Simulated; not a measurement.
# LuSb (Fm-3m): convergence with ecutfock ratio

Aim: find how far ecutfock ratio must go before the results for LuSb settle, at HSE06. This setting moves, with any that are tied to it; all else stays.

All numbers are computed with an electronic-structure code; they aren't measurements. Logs are shortened: lines on timing, memory, paths and dates and some standing lists are left out, and cuts for length are marked.

### 1 Starting point

It takes space group Fm-3m (No. 225, cubic). The conventional cell has a = 6.079 Å, b = 6.079 Å, c = 6.079 Å, α = 90.00°, β = 90.00°, γ = 90.00°. Lu (site symmetry m-3m) has 6 Sb at 3.04 Å as nearest neighbours. Around Sb (site symmetry m-3m) lie 6 Lu at 3.04 Å.

The cell is a database's computed one.

### 2 With ecutfock ratio 1

input.yaml

```yaml
crystal:
  lattice:
    - [0.0, 3.0393308489, 3.0393308489]
    - [3.0393308489, 0.0, 3.0393308489]
    - [3.0393308489, 3.0393308489, 0.0]
  atoms:
    - { symbol: Lu, position: [0.0, 0.0, 0.0] }
    - { symbol: Sb, position: [0.5, 0.5, 0.5] }
hamiltonian:
  xc: hse06
  pseudopotentials: { kind: nc, accuracy: standard }
kpoints:
  mp_grid: { grid: [4, 4, 4] }
scf:
  occupations: { method: methfessel_paxton, width: 0.1 }
  exx: { ecutfock_ratio: 1 }
output:
  forces: true
  stress: true
  eigenvalues: true
```

Potentials or basis: PseudoDojo standard (PBE files).

Command:

```bash
> dft run input.yaml --threads 2 --pin off --max-ram 5632MiB --backend cpu --events-out ev --progress --plain --runs-dir out
```

Wall time 2.1 min (2 threads of Arm Neoverse V1, shared host); peak memory 3 GiB.

Results:

| Property | Result |
| --- | --- |
| Free energy | -8965.3163 eV |
| Pressure | -2.9 GPa |
| Band gap on the k mesh | none (metal or under the smearing width) |

### 3 With ecutfock ratio 2

Edit input.yaml of step 2 so:

```diff
@@ -15,3 +15,3 @@
   occupations: { method: methfessel_paxton, width: 0.1 }
-  exx: { ecutfock_ratio: 1 }
+  exx: { ecutfock_ratio: 2 }
 output:
```

Potentials or basis: PseudoDojo standard (PBE files).

Command:

```bash
> dft run input.yaml --threads 2 --pin off --max-ram 5632MiB --backend cpu --events-out ev --progress --plain --runs-dir out
```

Run time: 2.3 min. Hardware: 2 threads of Arm Neoverse V1, shared host; peak memory 3.2 GiB.

Results:

```yaml
Free_energy: -8965.3160 eV
Pressure: -2.9 GPa
Band_gap_on_the_k_mesh: none (metal or under the smearing width)
```

### 4 With ecutfock ratio 3

Edit input.yaml of step 3 so:

```diff
@@ -15,3 +15,3 @@
   occupations: { method: methfessel_paxton, width: 0.1 }
-  exx: { ecutfock_ratio: 2 }
+  exx: { ecutfock_ratio: 3 }
 output:
```

Command:

```bash
> dft run input.yaml --threads 2 --pin off --max-ram 5632MiB --backend cpu --events-out ev --progress --plain --runs-dir out
```

Run time: 2.4 min. Hardware: 2 threads of Arm Neoverse V1, shared host; peak memory 3.3 GiB.

Results (log left out):

```yaml
Free_energy: -8965.3160 eV
Pressure: -2.9 GPa
Band_gap_on_the_k_mesh: none (metal or under the smearing width)
```

### 5 With ecutfock ratio 4

Edit input.yaml of step 4 so:

```diff
@@ -15,3 +15,3 @@
   occupations: { method: methfessel_paxton, width: 0.1 }
-  exx: { ecutfock_ratio: 3 }
+  exx: { ecutfock_ratio: 4 }
 output:
```

Potentials or basis: PseudoDojo standard (PBE files).

Command:

```bash
> dft run input.yaml --threads 2 --pin off --max-ram 5632MiB --backend cpu --events-out ev --progress --plain --runs-dir out
```

What it wrote:

```text
Warning: output.stress: scf.convergence.dr2_threshold = 1e-7 eV (the SCF's general default) is looser than the 2e-10 eV advised for a printed stress (1e-10 eV for each atom of the cell: 2). What an SCF threshold leaves in a stress goes as its square root, and in the free energy as the threshold itself, and one threshold admits the most on a small cell: of the crystals measured, under no hybrid functional and no lock of the moments, on runs that ended without the residual-converged pass, on stresses that held no estimate of that error, the worst erred by over 100 MPa in a component at 1e-7 eV an atom and by under 5 at 1e-10. Set scf.convergence.dr2_threshold to 2e-10 eV or tighter. The threshold is an SCF's pass mark: one that does not reach it within its budget of iterations ends unconverged, or closes short of it on a stop that the run arms, and scf.convergence.dr2_threshold's page says what that costs each kind of run
Warning: output.stress: scf.exx.energy_threshold = 1e-6 eV is looser than the 2e-8 eV advised for a stress under a hybrid functional (1e-8 eV for each atom of the cell: 2). Every SCF of the exchange loop can meet its threshold on dr2 while the loop round them stops early: no threshold on dr2 bounds what that leaves in the stress. Set scf.exx.energy_threshold to 2e-8 eV or tighter. The threshold is the loop's pass mark: a loop that does not reach it within its budget of cycles ends unconverged, and scf.exx.energy_threshold's page has the law
Warning: RAYON_NUM_THREADS=2 ignored (pool sized by the plan → 2); use --threads N
Engine: dft, aarch64-unknown-linux-gnu
Pseudopotentials: kind: nc
Pseudopotential: Lu, nc, valence charge 25, recommended cutoff 1360.569312 eV (normal), Lu.nc.paw (PseudoDojo's, or run here from an input of PseudoDojo's; its table is named by hamiltonian.pseudopotentials.accuracy)
Pseudopotential: Sb, nc, valence charge 15, recommended cutoff 1088.45545 eV (normal), Sb.nc.paw (PseudoDojo's, or run here from an input of PseudoDojo's; its table is named by hamiltonian.pseudopotentials.accuracy)
Functional definition: HSE06
  parameter a = 0.25
  parameter omega = 0.11/bohr
  exchange = pbe_x - a*pbe_x_sr(omega) + a*exact_x_sr(omega)
  correlation = pbe_c
Crystal: 2 atoms, lattice volume = 56.152 Å³
Basis set: ecut = 1360.569312 eV, 6375 PW (Γ), exchange–correlation on 108×108×108 points (8 copies of the dense FFT grid, shifted against one another)
Bands: 24, of which v1, the nominal top of the filled ones, is band 20 counted from 1 (19 counted from 0)
Symmetry: 48 space group operations
Space group: Fm-3m (ITA 225), of the structure as read, at distance tolerance 3.8e-5 Å
k-points: 8 of 64
Non-local potential: Lu, projectors of the file, l = 0: 2, l = 1: 2, l = 2: 2, l = 3: 2
Non-local potential: Sb, projectors of the file, l = 0: 2, l = 1: 2, l = 2: 2, l = 3: 2
[... 60 lines left out ...]
  E_band       = -189.153823
  E_kinetic    = 5556.140016
  E_local      = -7802.594673  (includes V_loc(G=0)·N_el)
  E_nonlocal   = -2719.287797
  E_hartree    = 2989.334000
  E_xc         = -1264.561419
  E_vxc        = -921.332549  (∫ρ·V_xc dr)
  E_exx        = -140.373995  (= α·E_x^exact, valence–valence)
  E_ewald      = -5583.972176
  E_smearing   = 0.000000  (= −TS)
  E_closure    = -0.000001  (closes the sum)
  Σ components = -8965.316045   (vs F -8965.316045, Δ=0.00e0)
--- Forces (eV/Å), atoms counted from 1 ---
  atom   1  Lu     0.00000000    -0.00000000     0.00000000
  atom   2  Sb     0.00000000    -0.00000000    -0.00000000
  max |Σ_I F_I| component: 1.62e-27 eV/Å
--- Stress (GPa, compression-positive) ---
       -2.856269      -0.000000       0.000000
        0.000000      -2.856269      -0.000000
       -0.000000       0.000000      -2.856269
  P = ⅓ Tr σ = -2.8563 GPa (-28.563 kbar)
--- Band table (eV; the first three rows and the last of 8) ---
  k-point 0: bands = ["-47.5637", "-16.9754", "-16.9754", "-16.9754", "-15.4555", "-15.4555", "-15.4154", "-15.4154", "-15.4154", "1.2585", "6.7849", "6.7849", "6.7849", "6.7914", "6.8353", "6.8353", "6.8353", "13.5910", "13.5910", "13.5910", "14.5102", "14.5102", "14.5102", "15.1017"]
  k-point 1: bands = ["-47.5629", "-17.0145", "-17.0016", "-17.0016", "-15.4263", "-15.4263", "-15.4114", "-15.4114", "-15.4107", "2.0047", "6.7833", "6.7994", "6.8080", "6.8080", "6.8241", "6.8241", "6.8356", "9.9228", "11.5704", "11.5704", "15.2320", "15.3688", "15.3688", "17.9947"]
  k-point 2: bands = ["-47.5621", "-17.0534", "-17.0269", "-17.0269", "-15.4096", "-15.4096", "-15.4063", "-15.3958", "-15.3958", "3.1356", "6.8060", "6.8118", "6.8118", "6.8359", "6.8378", "6.8378", "6.8672", "7.4104", "10.6341", "10.6341", "16.6007", "16.6349", "16.6349", "16.8292"]
  k-point 7: bands = ["-47.5616", "-17.0306", "-17.0230", "-17.0230", "-15.4526", "-15.4144", "-15.4100", "-15.4100", "-15.4042", "3.1604", "6.7969", "6.8083", "6.8083", "6.8142", "6.8261", "6.8261", "6.8528", "9.6600", "9.6600", "9.8306", "15.7260", "15.8727", "15.8727", "17.4293"]
```

Wall time 2.4 min (2 threads of Arm Neoverse V1, shared host); peak memory 3.3 GiB.

Results:

- Free energy: -8965.3160 eV
- Pressure: -2.9 GPa
- Band gap on the k mesh: none (metal or under the smearing width)

### 6 The series at a glance

```
ecutfock ratio  energy less the tightest run, at zero smearing (meV/atom)  SCF cycles  CPU time (s)  peak memory (GiB)
             1                                                      -0.14          22           250                  3
             2                                                       0.00          22           270                3.2
             3                                                       0.00          22           280                3.3
             4                                                       0.00          22           280                3.3
```

Against the tightest run, the energy stays within 1 meV/atom from 1 on. The tightest run that finished is the yardstick and may itself not be fully converged.

Caveats: all runs use coarse meshes; the potentials were made for another functional, which shifts forces and pressure; the thresholds are loose for stress.
